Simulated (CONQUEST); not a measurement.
**Te2Pd (Merenskyite) under changes of volume**

One of the cells (24.111 Å³/atom); the others are scaled copies at fixed shape and fractional positions:

```xyz
6
Lattice="4.0365 0.0000 0.0000 0.0000 5.1262 0.0000 0.0000 0.0000 6.9914" Properties=species:S:1:pos:R:3 pbc="T T T"
Te    0.0000    3.8446    2.3305
Te    2.0183    3.8446    5.8262
Te    0.0000    1.2815    4.6609
Te    2.0183    1.2815    1.1652
Pd    0.0000    0.0000    0.0000
Pd    2.0183    0.0000    3.4957
```

```yaml
Program: CONQUEST 1.3
Functional: PBEsol
Potentials_or_basis: PseudoDojo NC PBEsol, DZP, grid of 40 × 48 × 72 points
k_mesh: 7 × 5 × 4
Occupations: fermi-dirac, width 0.05 eV
Spin: no spin polarisation
```

| volume (Å³/atom) | energy over the lowest point (meV/atom) | pressure (GPa) | largest force (eV/Å) |
| --- | --- | --- | --- |
| 22.664 | 103.92 | 13.9 | 1.949 |
| 23.147 | 66.66 | 10.8 | 1.663 |
| 23.629 | 38.92 | 7.8 | 1.403 |
| 24.111 | 19.43 | 5.2 | 1.167 |
| 24.593 | ? | ? | ? |
| 25.075 | 0.56 | 1.1 | 0.746 |
| 25.558 | 0.00 | -0.7 | 0.563 |

Question: What does the run at 24.593 Å³/atom give?

Answer: Energy over the lowest point 6.94 meV/atom; pressure 3.2 GPa; largest force 0.948 eV/Å.

Worked out: A Birch-Murnaghan fit of order 3 (a polynomial in V^(-2/3)) to the other rows has its minimum at 25.38 Å³/atom with B0 = V·E''(V) = 88 GPa and B' = 6.0 at fixed shape and positions, which overstates the stiffness. It gives 6.85 meV/atom at 24.593 Å³/atom, against the run's 6.94, and -dE/dV = 3.1 GPa, against 3.2.

Energies are extrapolated to zero smearing.

Caveats: the cell's inner coordinates are idealised or old, which leaves forces on the atoms; the basis of atomic orbitals isn't converged, which shifts pressures, moduli and gaps.

Time and hardware: 7 timed runs behind this (PBEsol equation of state) needed 60 to 66 s of wall time each (median 63 s), on one thread of Intel Xeon 6975P-C (Granite Rapids). Launch command: `OMP_NUM_THREADS=1 Conquest`. The hosts were shared with other jobs.
